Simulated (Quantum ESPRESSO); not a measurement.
# ZrPbO3 (Pm-3m) in Quantum ESPRESSO: further runs

The runs below take ZrPbO3 through band structure, with LDA, PBEsol, r2SCAN.

Everything below comes from runs of Quantum ESPRESSO 7.5. Logs are shortened: lines on timing, memory, paths and dates and some standing lists are left out, and cuts for length are marked.

## 1. Starting point

The structure is cubic, space group Pm-3m (No. 221). The conventional cell has a = 4.209 Å, b = 4.209 Å, c = 4.209 Å, α = 90.00°, β = 90.00°, γ = 90.00°. Pb (site symmetry m-3m) is surrounded by 12 O at 2.98 Å. Zr (site symmetry m-3m) is surrounded by 6 O at 2.10 Å. O (site symmetry 4/mmm) has 2 Zr at 2.10 Å as nearest neighbours.

The cell is a database's computed one.

## 2. Band structure, LDA

File pw.in:

```
&CONTROL
  calculation = 'scf'
  prefix = 'pwscf'
  outdir = './tmp'
  pseudo_dir = './pseudo'
  tprnfor = .true.
  tstress = .true.
  disk_io = 'low'
/
&SYSTEM
  ibrav = 0
  nat = 5
  ntyp = 3
  ecutwfc = 45
  ecutrho = 360
  nbnd = 31
  occupations = 'smearing'
  smearing = 'fd'
  degauss = 0.00367493
/
&ELECTRONS
  conv_thr = 1d-09
  electron_maxstep = 120
  mixing_beta = 0.5
/
ATOMIC_SPECIES
Pb   207.2000 pb_lda_v1.uspp.F.UPF
Zr    91.2240 zr_lda_v1.uspp.F.UPF
O     15.9990 o_lda_v1.2.uspp.F.UPF
CELL_PARAMETERS angstrom
   4.2089330000    0.0000000000    0.0000000000
   0.0000000000    4.2089330000    0.0000000000
   0.0000000000    0.0000000000    4.2089330000
ATOMIC_POSITIONS crystal
Pb     0.5000000000    0.5000000000    0.5000000000
Zr     0.0000000000    0.0000000000    0.0000000000
O      0.0000000000    0.5000000000    0.0000000000
O      0.0000000000    0.0000000000    0.5000000000
O      0.5000000000    0.0000000000    0.0000000000
K_POINTS automatic
6 6 6 0 0 0
```

File bands_first_try.in:

```
&CONTROL
  calculation = 'bands'
  prefix = 'pwscf'
  outdir = './tmp'
  pseudo_dir = './pseudo'
  disk_io = 'low'
  verbosity = 'high'
/
&SYSTEM
  ibrav = 0
  nat = 5
  ntyp = 3
  ecutwfc = 45
  ecutrho = 360
  nbnd = 31
  occupations = 'smearing'
  smearing = 'fd'
  degauss = 0.00367493
/
&ELECTRONS
  conv_thr = 1d-08
  electron_maxstep = 120
  mixing_beta = 0.5
  diago_full_acc = .true.
  startingwfc = 'random'
/
ATOMIC_SPECIES
Pb   207.2000 pb_lda_v1.uspp.F.UPF
Zr    91.2240 zr_lda_v1.uspp.F.UPF
O     15.9990 o_lda_v1.2.uspp.F.UPF
CELL_PARAMETERS angstrom
   4.2089330000    0.0000000000    0.0000000000
   0.0000000000    4.2089330000    0.0000000000
   0.0000000000    0.0000000000    4.2089330000
ATOMIC_POSITIONS crystal
Pb     0.5000000000    0.5000000000    0.5000000000
Zr     0.0000000000    0.0000000000    0.0000000000
O      0.0000000000    0.5000000000    0.0000000000
O      0.0000000000    0.0000000000    0.5000000000
O      0.5000000000    0.0000000000    0.0000000000
K_POINTS crystal
60
 0.0000000000  0.0000000000  0.0000000000 1
 0.0000000000  0.0714285714  0.0000000000 1
 0.0000000000  0.1428571429  0.0000000000 1
 0.0000000000  0.2142857143  0.0000000000 1
 0.0000000000  0.2857142857  0.0000000000 1
 0.0000000000  0.3571428571  0.0000000000 1
 0.0000000000  0.4285714286  0.0000000000 1
 0.0000000000  0.5000000000  0.0000000000 1
 0.0714285714  0.5000000000  0.0000000000 1
 0.1428571429  0.5000000000  0.0000000000 1
 0.2142857143  0.5000000000  0.0000000000 1
 0.2857142857  0.5000000000  0.0000000000 1
 0.3571428571  0.5000000000  0.0000000000 1
 0.4285714286  0.5000000000  0.0000000000 1
 0.5000000000  0.5000000000  0.0000000000 1
 0.4545454545  0.4545454545  0.0000000000 1
 0.4090909091  0.4090909091  0.0000000000 1
 0.3636363636  0.3636363636  0.0000000000 1
 0.3181818182  0.3181818182  0.0000000000 1
 0.2727272727  0.2727272727  0.0000000000 1
 0.2272727273  0.2272727273  0.0000000000 1
 0.1818181818  0.1818181818  0.0000000000 1
 0.1363636364  0.1363636364  0.0000000000 1
 0.0909090909  0.0909090909  0.0000000000 1
 0.0454545455  0.0454545455  0.0000000000 1
 0.0000000000  0.0000000000  0.0000000000 1
 0.0357142857  0.0357142857  0.0357142857 1
 0.0714285714  0.0714285714  0.0714285714 1
 0.1071428571  0.1071428571  0.1071428571 1
 0.1428571429  0.1428571429  0.1428571429 1
 0.1785714286  0.1785714286  0.1785714286 1
 0.2142857143  0.2142857143  0.2142857143 1
 0.2500000000  0.2500000000  0.2500000000 1
 0.2857142857  0.2857142857  0.2857142857 1
 0.3214285714  0.3214285714  0.3214285714 1
 0.3571428571  0.3571428571  0.3571428571 1
 0.3928571429  0.3928571429  0.3928571429 1
 0.4285714286  0.4285714286  0.4285714286 1
 0.4642857143  0.4642857143  0.4642857143 1
 0.5000000000  0.5000000000  0.5000000000 1
 0.4545454545  0.5000000000  0.4545454545 1
 0.4090909091  0.5000000000  0.4090909091 1
 0.3636363636  0.5000000000  0.3636363636 1
 0.3181818182  0.5000000000  0.3181818182 1
 0.2727272727  0.5000000000  0.2727272727 1
 0.2272727273  0.5000000000  0.2272727273 1
 0.1818181818  0.5000000000  0.1818181818 1
 0.1363636364  0.5000000000  0.1363636364 1
 0.0909090909  0.5000000000  0.0909090909 1
 0.0454545455  0.5000000000  0.0454545455 1
 0.0000000000  0.5000000000  0.0000000000 1
 0.5000000000  0.5000000000  0.0000000000 1
 0.5000000000  0.5000000000  0.0625000000 1
 0.5000000000  0.5000000000  0.1250000000 1
 0.5000000000  0.5000000000  0.1875000000 1
 0.5000000000  0.5000000000  0.2500000000 1
 0.5000000000  0.5000000000  0.3125000000 1
 0.5000000000  0.5000000000  0.3750000000 1
 0.5000000000  0.5000000000  0.4375000000 1
 0.5000000000  0.5000000000  0.5000000000 1
```

File bands.in:

```
&CONTROL
  calculation = 'bands'
  prefix = 'pwscf'
  outdir = './tmp'
  pseudo_dir = './pseudo'
  disk_io = 'low'
  verbosity = 'high'
/
&SYSTEM
  ibrav = 0
  nat = 5
  ntyp = 3
  ecutwfc = 45
  ecutrho = 360
  nbnd = 31
  occupations = 'smearing'
  smearing = 'fd'
  degauss = 0.00367493
/
&ELECTRONS
  conv_thr = 1d-08
  electron_maxstep = 120
  mixing_beta = 0.5
  diago_full_acc = .true.
/
ATOMIC_SPECIES
Pb   207.2000 pb_lda_v1.uspp.F.UPF
Zr    91.2240 zr_lda_v1.uspp.F.UPF
O     15.9990 o_lda_v1.2.uspp.F.UPF
CELL_PARAMETERS angstrom
   4.2089330000    0.0000000000    0.0000000000
   0.0000000000    4.2089330000    0.0000000000
   0.0000000000    0.0000000000    4.2089330000
ATOMIC_POSITIONS crystal
Pb     0.5000000000    0.5000000000    0.5000000000
Zr     0.0000000000    0.0000000000    0.0000000000
O      0.0000000000    0.5000000000    0.0000000000
O      0.0000000000    0.0000000000    0.5000000000
O      0.5000000000    0.0000000000    0.0000000000
K_POINTS crystal
60
 0.0000000000  0.0000000000  0.0000000000 1
 0.0000000000  0.0714285714  0.0000000000 1
 0.0000000000  0.1428571429  0.0000000000 1
 0.0000000000  0.2142857143  0.0000000000 1
 0.0000000000  0.2857142857  0.0000000000 1
 0.0000000000  0.3571428571  0.0000000000 1
 0.0000000000  0.4285714286  0.0000000000 1
 0.0000000000  0.5000000000  0.0000000000 1
 0.0714285714  0.5000000000  0.0000000000 1
 0.1428571429  0.5000000000  0.0000000000 1
 0.2142857143  0.5000000000  0.0000000000 1
 0.2857142857  0.5000000000  0.0000000000 1
 0.3571428571  0.5000000000  0.0000000000 1
 0.4285714286  0.5000000000  0.0000000000 1
 0.5000000000  0.5000000000  0.0000000000 1
 0.4545454545  0.4545454545  0.0000000000 1
 0.4090909091  0.4090909091  0.0000000000 1
 0.3636363636  0.3636363636  0.0000000000 1
 0.3181818182  0.3181818182  0.0000000000 1
 0.2727272727  0.2727272727  0.0000000000 1
 0.2272727273  0.2272727273  0.0000000000 1
 0.1818181818  0.1818181818  0.0000000000 1
 0.1363636364  0.1363636364  0.0000000000 1
 0.0909090909  0.0909090909  0.0000000000 1
 0.0454545455  0.0454545455  0.0000000000 1
 0.0000000000  0.0000000000  0.0000000000 1
 0.0357142857  0.0357142857  0.0357142857 1
 0.0714285714  0.0714285714  0.0714285714 1
 0.1071428571  0.1071428571  0.1071428571 1
 0.1428571429  0.1428571429  0.1428571429 1
 0.1785714286  0.1785714286  0.1785714286 1
 0.2142857143  0.2142857143  0.2142857143 1
 0.2500000000  0.2500000000  0.2500000000 1
 0.2857142857  0.2857142857  0.2857142857 1
 0.3214285714  0.3214285714  0.3214285714 1
 0.3571428571  0.3571428571  0.3571428571 1
 0.3928571429  0.3928571429  0.3928571429 1
 0.4285714286  0.4285714286  0.4285714286 1
 0.4642857143  0.4642857143  0.4642857143 1
 0.5000000000  0.5000000000  0.5000000000 1
 0.4545454545  0.5000000000  0.4545454545 1
 0.4090909091  0.5000000000  0.4090909091 1
 0.3636363636  0.5000000000  0.3636363636 1
 0.3181818182  0.5000000000  0.3181818182 1
 0.2727272727  0.5000000000  0.2727272727 1
 0.2272727273  0.5000000000  0.2272727273 1
 0.1818181818  0.5000000000  0.1818181818 1
 0.1363636364  0.5000000000  0.1363636364 1
 0.0909090909  0.5000000000  0.0909090909 1
 0.0454545455  0.5000000000  0.0454545455 1
 0.0000000000  0.5000000000  0.0000000000 1
 0.5000000000  0.5000000000  0.0000000000 1
 0.5000000000  0.5000000000  0.0625000000 1
 0.5000000000  0.5000000000  0.1250000000 1
 0.5000000000  0.5000000000  0.1875000000 1
 0.5000000000  0.5000000000  0.2500000000 1
 0.5000000000  0.5000000000  0.3125000000 1
 0.5000000000  0.5000000000  0.3750000000 1
 0.5000000000  0.5000000000  0.4375000000 1
 0.5000000000  0.5000000000  0.5000000000 1
```

Potentials or basis: GBRV 1.5 LDA.

Run with:

```console
OMP_NUM_THREADS=1 mpirun -n 2 pw.x -nk 2 -in pw.in > pw.out
OMP_NUM_THREADS=1 mpirun -n 2 pw.x -nk 2 -in bands_first_try.in > bands_first_try.out
OMP_NUM_THREADS=1 mpirun -n 2 pw.x -nk 2 -in bands.in > bands.out
```

pw.out:

```text
This program is part of the open-source Quantum ESPRESSO suite
     for quantum simulation of materials; please cite
         "P. Giannozzi et al., J. Phys.:Condens. Matter 21 395502 (2009);
         "P. Giannozzi et al., J. Phys.:Condens. Matter 29 465901 (2017);
         "P. Giannozzi et al., J. Chem. Phys. 152 154105 (2020);
     in publications or presentations arising from this work. More details at

     Message from routine setup:
     using ibrav=0 with symmetry is DISCOURAGED, use correct ibrav instead

     K-points division:     npool     =       2
     Subspace diagonalization in iterative solution of the eigenvalue problem:
     a serial algorithm will be used

     G-vector sticks info
     --------------------
     sticks:   dense  smooth     PW     G-vecs:    dense   smooth      PW
     Sum        1793     889    277                57777    20377    3407

     Using Slab Decomposition

     bravais-lattice index     =            0
     lattice parameter (alat)  =       7.9537  a.u.
     unit-cell volume          =     503.1676 (a.u.)^3
     number of atoms/cell      =            5
     number of atomic types    =            3
     number of electrons       =        44.00
     number of Kohn-Sham states=           31
     kinetic-energy cutoff     =      45.0000  Ry
     charge density cutoff     =     360.0000  Ry
     scf convergence threshold =      1.0E-09
     mixing beta               =       0.5000
     number of iterations used =            8  plain     mixing
     Exchange-correlation= SLA  PZ   NOGX NOGC
                           (   1   1   0   0   0   0   0)

     celldm(1)=   7.953731  celldm(2)=   0.000000  celldm(3)=   0.000000
     celldm(4)=   0.000000  celldm(5)=   0.000000  celldm(6)=   0.000000

     crystal axes: (cart. coord. in units of alat)
               a(1) = (   1.000000   0.000000   0.000000 )
               a(2) = (   0.000000   1.000000   0.000000 )
               a(3) = (   0.000000   0.000000   1.000000 )

     reciprocal axes: (cart. coord. in units 2 pi/alat)
               b(1) = (  1.000000  0.000000  0.000000 )
               b(2) = (  0.000000  1.000000  0.000000 )
               b(3) = (  0.000000  0.000000  1.000000 )

     PseudoPot. # 1 for Pb read from file:
     pb_lda_v1.uspp.F.UPF
     Pseudo is Ultrasoft + core correction, Zval = 14.0
     Generated by new atomic code, or converted to UPF format
     Using radial grid of  899 points,  6 beta functions with:
                l(1) =   0
                l(2) =   0
                l(3) =   1
                l(4) =   1
                l(5) =   2
                l(6) =   2
     Q(r) pseudized with  6 coefficients,  rinner =    1.000   1.000   1.000
                                                       1.000   1.000

[... 33 lines left out ...]

   Cartesian axes

     site n.     atom                  positions (alat units)
         1        Pb     tau(   1) = (   0.5000000   0.5000000   0.5000000  )
         2        Zr     tau(   2) = (   0.0000000   0.0000000   0.0000000  )
         3        O      tau(   3) = (   0.0000000   0.5000000   0.0000000  )
         4        O      tau(   4) = (   0.0000000   0.0000000   0.5000000  )
         5        O      tau(   5) = (   0.5000000   0.0000000   0.0000000  )

     number of k points=    20  Fermi-Dirac smearing, width (Ry)=  0.0037
                       cart. coord. in units 2pi/alat
        k(    1) = (   0.0000000   0.0000000   0.0000000), wk =   0.0092593
        k(    2) = (   0.0000000   0.0000000   0.1666667), wk =   0.0555556
        k(    3) = (   0.0000000   0.0000000   0.3333333), wk =   0.0555556
        k(    4) = (   0.0000000   0.0000000  -0.5000000), wk =   0.0277778
        k(    5) = (   0.0000000   0.1666667   0.1666667), wk =   0.1111111
        k(    6) = (   0.0000000   0.1666667   0.3333333), wk =   0.2222222
[... 12 lines left out ...]
        k(   19) = (   0.3333333  -0.5000000  -0.5000000), wk =   0.0555556
        k(   20) = (  -0.5000000  -0.5000000  -0.5000000), wk =   0.0092593

     Dense  grid:    57777 G-vectors     FFT dimensions: (  50,  50,  50)

     Smooth grid:    20377 G-vectors     FFT dimensions: (  36,  36,  36)

     Check: negative core charge=   -0.000003

     Initial potential from superposition of free atoms

     starting charge      43.9964, renormalised to      44.0000

     negative rho (up, down):  7.793E-02 0.000E+00
     Starting wfcs are   34 randomized atomic wfcs

     Self-consistent Calculation

     iteration #  1     ecut=    45.00 Ry     beta= 0.50
     Davidson diagonalization with overlap
     ethr =  1.00E-02,  avg # of iterations =  3.4

     negative rho (up, down):  7.849E-02 0.000E+00
[... 79 lines left out ...]
     iteration # 10     ecut=    45.00 Ry     beta= 0.50
     Davidson diagonalization with overlap
     ethr =  3.05E-10,  avg # of iterations =  2.4

     negative rho (up, down):  8.113E-02 0.000E+00

     End of self-consistent calculation

          k = 0.0000 0.0000 0.0000 (  2553 PWs)   bands (ev):

   -38.0837 -16.2860 -16.2860 -16.2860  -7.4702  -7.1758  -7.1758  -6.8251
    -6.8251  -6.8251  -6.5286  -6.5286   2.4723   6.3911   6.3911   6.3911
     7.9168   7.9168   7.9168   8.4110   8.4110   8.4110  12.4013  12.4013
    12.4013  14.9126  14.9126  14.9126  16.0864  16.0864  17.1834
[... 122 lines left out ...]
   -38.0766 -16.4974 -16.4974 -16.4423  -7.0466  -6.9607  -6.9607  -6.8102
    -6.7988  -5.9920  -5.8168  -5.8168   2.2440   4.7736   4.7736   5.1138
     5.2363   5.2574   5.8377   8.6487   8.6487   8.8635  13.7018  13.7018
    13.9636  15.3830  15.3830  15.7189  17.1946  18.9948  20.0278

          k =-0.5000-0.5000-0.5000 (  2512 PWs)   bands (ev):

   -38.0760 -16.4957 -16.4957 -16.4957  -6.9931  -6.9931  -6.9931  -6.7982
    -6.7982  -5.7674  -5.7674  -5.7674   2.7063   4.4906   4.4906   4.4906
     5.1174   5.1174   5.3313   8.8582   8.8582   8.8582  14.1940  14.1940
    14.1940  15.7304  15.7304  15.7304  17.1945  19.0219  19.0219

     the Fermi energy is    10.0595 ev

!    total energy              =    -360.64894008 Ry
     estimated scf accuracy    <          2.1E-10 Ry
     smearing contrib. (-TS)   =      -0.00000000 Ry
     internal energy E=F+TS    =    -360.64894008 Ry

     The total energy is F=E-TS. E is the sum of the following terms:
     one-electron contribution =     -69.82588173 Ry
     hartree contribution      =      63.07877521 Ry
     xc contribution           =    -102.26922189 Ry
     ewald contribution        =    -251.63261167 Ry

     convergence has been achieved in  10 iterations

     negative rho (up, down):  8.113E-02 0.000E+00

     Forces acting on atoms (cartesian axes, Ry/au):

     atom    1 type  1   force =     0.00000000    0.00000000    0.00000000
     atom    2 type  2   force =     0.00000000    0.00000000    0.00000000
     atom    3 type  3   force =     0.00000000    0.00000000    0.00000000
     atom    4 type  3   force =     0.00000000    0.00000000    0.00000000
     atom    5 type  3   force =     0.00000000    0.00000000    0.00000000

     Total force =     0.000000     Total SCF correction =     0.000000

     Computing stress (Cartesian axis) and pressure

     negative rho (up, down):  8.113E-02 0.000E+00
          total   stress  (Ry/bohr**3)                   (kbar)     P=     -111.96
  -0.00076107   0.00000000   0.00000000         -111.96        0.00        0.00
   0.00000000  -0.00076107   0.00000000            0.00     -111.96        0.00
   0.00000000   0.00000000  -0.00076107            0.00        0.00     -111.96

=------------------------------------------------------------------------------=
   JOB DONE.
=------------------------------------------------------------------------------=
```

It took 2.3 min on 2 MPI ranks of Intel Xeon Platinum 8259CL at 2.50GHz (Skylake/Cascade Lake), shared host; peak memory 0.34 GiB.

What came out:

| Quantity | Value |
| --- | --- |
| Free energy | -4906.8788 eV |
| Pressure | -11.2 GPa |
| Band gap on the k mesh | 2.17 eV, indirect (least direct gap 2.33 eV) |
| Band gap along the path | 2.17 eV, indirect (least direct gap 2.33 eV) |

Levels at the corners of the path, in eV from the valence-band top:
```
point  band 20  band 21  band 22  band 23  band 24  band 25
    Γ    -0.47    -0.47    -0.47     3.52     3.52     3.52
    X    -0.49    -0.49    -0.16     2.17     3.57     4.79
    M    -1.71    -0.88     0.00     4.04     4.16     4.16
    Γ    -0.47    -0.47    -0.47     3.52     3.52     3.52
    R    -0.02    -0.02    -0.02     5.31     5.31     5.31
    X    -0.49    -0.49    -0.16     2.17     3.57     4.79
    M    -1.71    -0.88     0.00     4.04     4.16     4.16
    R    -0.02    -0.02    -0.02     5.31     5.31     5.31
```

Caveat: some levels on the path didn't converge; spin-orbit coupling is left out, which as a rule narrows the gap of such compounds by several tenths of an eV. As with any semilocal functional, this LDA gap is likely too small.

(Continued in part 2 of 2.)
